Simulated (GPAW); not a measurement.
# Si (I4/mmm) in GPAW: equation of state with r2SCAN

Aim: the equation of state of Si with r2SCAN.

Everything below comes from runs of GPAW 26.7.0. Logs are shortened: lines on timing, memory, paths and dates and some standing lists are left out, and cuts for length are marked. The log counts tension as positive stress, the text compression.

## 1. The structure

It takes space group I4/mmm (No. 139, tetragonal). Conventional cell: a = 3.254 Å, b = 3.254 Å, c = 2.641 Å, α = 90.00°, β = 90.00°, γ = 90.00°. Si (site symmetry 4/mmm) is surrounded by 10 Si at 2.64 to 2.65 Å.

This isn't the form of Si at room conditions, which is diamond.

## 2. Equation of state, r2SCAN

Input file run.py:

```python
from ase import Atoms
from ase.eos import EquationOfState
from ase.io import Trajectory
from ase.units import GPa
from gpaw import GPAW, PW

atoms = Atoms(['Si'],
              cell=[[-1.62691493, 1.62691493, 1.32032985],
                    [1.62691493, -1.62691493, 1.32032985],
                    [1.62691493, 1.62691493, -1.32032985]],
              scaled_positions=[[0.0, 0.0, 0.0]],
              pbc=True)

traj = Trajectory('eos.traj', 'w')
volumes, energies = [], []
for x in [0.94, 0.96, 0.98, 1.0, 1.02, 1.04, 1.06]:
    a = atoms.copy()
    a.set_cell(atoms.cell * x**(1 / 3), scale_atoms=True)
    calc = GPAW(mode=PW(600),
                xc='MGGA_X_R2SCAN+MGGA_C_R2SCAN',
                kpts={'size': (13, 13, 13), 'gamma': True},
                occupations={'name': 'fermi-dirac', 'width': 0.05},
                nbands=8,
                convergence={'density': 1e-05, 'energy': 1e-05},
                maxiter=150,
                txt=f'eos-{x:.2f}.txt')
    a.calc = calc
    energies.append(a.get_potential_energy(force_consistent=True))
    volumes.append(a.get_volume())
    p = -a.get_stress()[:3].mean() / GPa
    calc.write(f'eos-{x:.2f}.gpw')
    traj.write(a)
    print(f'{x:.2f} {volumes[-1]:10.4f} A^3 {energies[-1]:14.6f} eV {p:9.3f} GPa', flush=True)

v0, e0, B = EquationOfState(volumes, energies, eos='birchmurnaghan').fit()
print(f'V0 = {v0:.4f} A^3, E0 = {e0:.6f} eV, B0 = {B / GPa:.2f} GPa')
```

Potentials or basis: GPAW PAW data sets (gpaw-data 1.2.1), pw.

Started as:

```sh
$ OMP_NUM_THREADS=1 python run.py
```

What it wrote:

```text
__  _  _
 | _ |_)|_||  |
 |__||  | ||/\| - 26.7.0

Input parameters:
  mode=PW(ecut=600.0),
  convergence={'density': 1e-05, 'energy': 1e-05},
  kpts=MonkhorstPack(size=(13, 13, 13), gamma=True),
  maxiter=150,
  nbands=8,
  occupations=Occupations(name='fermi-dirac', width=0.05),
  xc=XC(name='MGGA_X_R2SCAN+MGGA_C_R2SCAN')

Diagonalizing LCAO Hamiltonian
Converting LCAO to pw mode

       Si

Atoms  # Å, Bohr magnetons
|   | symbol |        x |        y |        z |    initial magnetic moments |
|---|--------|----------|----------|----------|-----------------------------|
| 0 |     Si | 0.000000 | 0.000000 | 0.000000 | ( 0.0000,  0.0000,  0.0000) |

Unit cell  # Å
| periodic |         x |         y |         z |  lengths |     angles |
|----------|-----------|-----------|-----------|----------|------------|
|      yes | -1.593703 |  1.593703 |  1.293377 | 2.598577 | 104.343234 |
|      yes |  1.593703 | -1.593703 |  1.293377 | 2.598577 | 104.343234 |
|      yes |  1.593703 |  1.593703 | -1.293377 | 2.598577 | 120.300802 |

Number of symmetries: 16
Symmetry operations  # r_c * U_cc + t_c -> r_c
|    | kind |            matrix            |
|----|------|------------------------------|
|  0 |  σ   |  1, 1, 1,  0, 0,-1,  0,-1, 0 |
|  1 |  C4  |  1, 1, 1,  0, 0,-1, -1, 0, 0 |
|  2 |  E   |  1, 0, 0,  0, 1, 0,  0, 0, 1 |
|  3 |  σ   |  1, 0, 0,  0, 1, 0, -1,-1,-1 |
|  4 |  σ   |  0, 1, 0,  1, 0, 0,  0, 0, 1 |
|  5 |  C2  |  0, 1, 0,  1, 0, 0, -1,-1,-1 |
|  6 |  C2  |  0, 0, 1, -1,-1,-1,  1, 0, 0 |
|  7 |  S4  |  0, 0, 1, -1,-1,-1,  0, 1, 0 |
|  8 |  C4  |  0, 0,-1,  1, 1, 1,  0,-1, 0 |
|  9 |  σ   |  0, 0,-1,  1, 1, 1, -1, 0, 0 |
| 10 |  σ   |  0,-1, 0, -1, 0, 0,  1, 1, 1 |
| 11 |  C2  |  0,-1, 0, -1, 0, 0,  0, 0,-1 |
| 12 |  C2  | -1, 0, 0,  0,-1, 0,  1, 1, 1 |
| 13 |  i   | -1, 0, 0,  0,-1, 0,  0, 0,-1 |
| 14 |  S4  | -1,-1,-1,  0, 0, 1,  1, 0, 0 |
| 15 |  C2  | -1,-1,-1,  0, 0, 1,  0, 1, 0 |

BZ-sampling:
  Number of BZ points: 2197
  Number of IBZ points: 196

  Monkhorst-Pack size: [13, 13, 13]
  Monkhorst-Pack shift: [0, 0, 0]

K-points  # in reciprocal-cell coordinates
|     |                                coordinates |     weight |
|-----|--------------------------------------------|------------|
|   0 | (  0.00000000,   0.00000000,   0.00000000) | 0.00045517 |
|   1 | (  0.07692308,  -0.07692308,   0.00000000) | 0.00182066 |
|   2 | (  0.07692308,  -0.07692308,   0.07692308) | 0.00182066 |
|   3 | (  0.07692308,   0.00000000,   0.00000000) | 0.00364133 |
|   4 | (  0.07692308,   0.07692308,  -0.07692308) | 0.00091033 |
|   5 | (  0.15384615,  -0.15384615,   0.00000000) | 0.00182066 |
|   6 | (  0.15384615,  -0.15384615,   0.07692308) | 0.00364133 |
|   7 | (  0.15384615,  -0.15384615,   0.15384615) | 0.00182066 |
|   8 | (  0.15384615,  -0.07692308,   0.00000000) | 0.00728266 |
|   9 | (  0.15384615,  -0.07692308,   0.07692308) | 0.00364133 |
| ... |                                            |            |
| 195 | (  0.46153846,   0.46153846,   0.46153846) | 0.00364133 |

Plane wave coefficients: 453
Cutoff: 600.0 eV

Spin-components: 1 (collinear spins)
Bands:           8
Projectors:      5
Spin-degeneracy: 2
Datatype:        complex128

Parallelization:
  kpt:    1
  domain: 1
  band:   1

Density:
  Valence electrons: 4.0
  Components: 1
  Grid points: [15 15 15]
  Charge: 0.0  # |e|

Potential:
  Grid points: [15 15 15]

species:
  Si:
    name:    Silicon
    Z:       14.0
    valence: 4
    core:    10
    charge:  0.0  # [|e|]
    compensation charges:
      type: gauss
      rc: 0.33  # [Å]
      lmax: 2
    cutoffs:
      filter: 1.86  # [Å]
      core: 2.06  # [Å]
    projectors
    | kind |    occ | energy [eV] | rcut [Å] |
    |------|--------|-------------|----------|
    |   3s |  2.000 |     -10.812 |    1.058 |
    |   3p |  2.000 |      -4.081 |    1.058 |
    |    s |        |      16.399 |    1.058 |
    |    p |        |      23.130 |    1.058 |
    |    d |        |       0.000 |    1.058 |

    Using partial waves for Si as LCAO basis

Reference energy: -7886.344250  # eV

eigensolver:
  PPCG
  Converge bands: occupied
  niter=2

density mixing:
  MSR1-Mixer
  Pratt-step length: 0.05
  Maximum mixing coefficient: 0.75
  Old densities: 10
  SVD Regularization: 0.005
  Good broyden scale: 1.0
  Trust region scale: 1.0
  Backstep threshold: 4.0
  History deletion threshold: 6.0
  Fourier metric: weight=20.0, sigma=0.015

occupation numbers:
  Fermi-Dirac:
    width: 0.0500  # eV

poisson solver:
  ecut: 4800.0  # eV

xc functional:
  name: MGGA_X_R2SCAN+MGGA_C_R2SCAN with 2 nearest neighbor stencil

convergence criteria:
- Maximum integral of absolute [dens]ity change: 1e-05 electrons / valence electron
- Maximum [total energy] change in last 3 cyles: 1e-05 eV / valence electron
- Maximum integral of absolute [eigenst]ate change: 4e-08 eV^2 / valence electron
maximum number of iterations: 150

SCF iterations
|iter     | |      energy | eigst |  dens |
|---------|-|-------------|-------|-------|
|iter:   1| |   -8.382073 | +0.09 |       |
|iter:   2| |   -7.920399 | -1.68 | -1.19 |
|iter:   3| |-1310.856033 | +3.01 | -1.15 |
|iter:   4| |   -6.758566 | +2.50 | +1.04 |
|iter:   5| |   -7.940445 | -0.71 | -1.58 |
|iter:   6| |   -7.942865 | -3.77 | -1.40 |
|iter:   7| |   -7.941821 | -3.88 | -1.79 |
|iter:   8| |   -7.941723 | -3.98 | -1.93 |
|iter:   9| |   -7.941726 | -6.54 | -3.38 |
|iter:  10| |   -7.941727c| -6.21 | -3.49 |
|iter:  11| |   -7.941727c| -8.63c| -3.69 |
|iter:  12| |   -7.941727c| -9.11c| -3.94 |
|iter:  13| |   -7.941727c| -7.77c| -4.21 |
|iter:  14| |   -7.941727c| -8.27c| -4.47 |
|iter:  15| |   -7.941727c| -8.12c| -4.73 |
|iter:  16| |   -7.941727c| -9.37c| -6.64c|

Converged in 16 steps
Energy contributions relative to reference atoms: (reference = -7886.344250)

Energy contributions:
  Kinetic:           3.399665
  Coulomb:          -0.940625
  Zero:             -0.033193
  External:          0.000000
  Xc:              -10.365315
  Entropy:          -0.004519
  Spinorbit:         0.000000
  ----------------------------
  Free energy:      -7.943987
  Extrapolated:     -7.941727

dipole moment: (-3.462554, -3.462554, -2.810051)  # |e|*Ang

Fermi level: 10.670
Eigenvalues  # (at kpt = [0.000, 0.000, 0.000])
| band index |      eig [eV] | occ [0-2] |
|------------|---------------|-----------|
|          0 |        -5.599 |     2.000 |
|          1 |        20.929 |     0.000 |
|          2 |        22.278 |     0.000 |
|          3 |        22.278 |     0.000 |
|          4 |        24.870 |     0.000 |
|          5 |        26.847 |     0.000 |
|          6 |        27.303 |     0.000 |
|          7 |        27.303 |     0.000 |

No gap
No difference between direct/indirect transitions

Stress tensor  # eV/Ang^3
|         x |         y |         z |
|-----------|-----------|-----------|
| -0.056166 |  0.000000 |  0.000000 |
|  0.000000 | -0.056166 |  0.000000 |
|  0.000000 |  0.000000 | -0.029004 |

# Writing to eos-0.94.gpw (mode='')
```

Run time: 6.8 min. Hardware: 1 thread of Arm Neoverse V1, shared host; peak memory 0.35 GiB.

Results:

- Equilibrium volume: 14.07 Å³/atom (rough: see the caveat)
- Bulk modulus at fixed shape and positions: 93 GPa (rough)

Energy against volume, from the lowest point:
```csv
volume (Å³/atom),energy (meV/atom)
13.140,20.17
13.420,9.30
13.699,2.74
13.979,0.00
14.258,0.54
14.538,4.10
14.818,10.36
```

Caveat: the cell was scaled at fixed shape and fractional positions, which overstates the stiffness of a crystal with free parameters, most of all of layers and chains; the PAW data sets were made with another functional, which shifts forces and pressure a little.
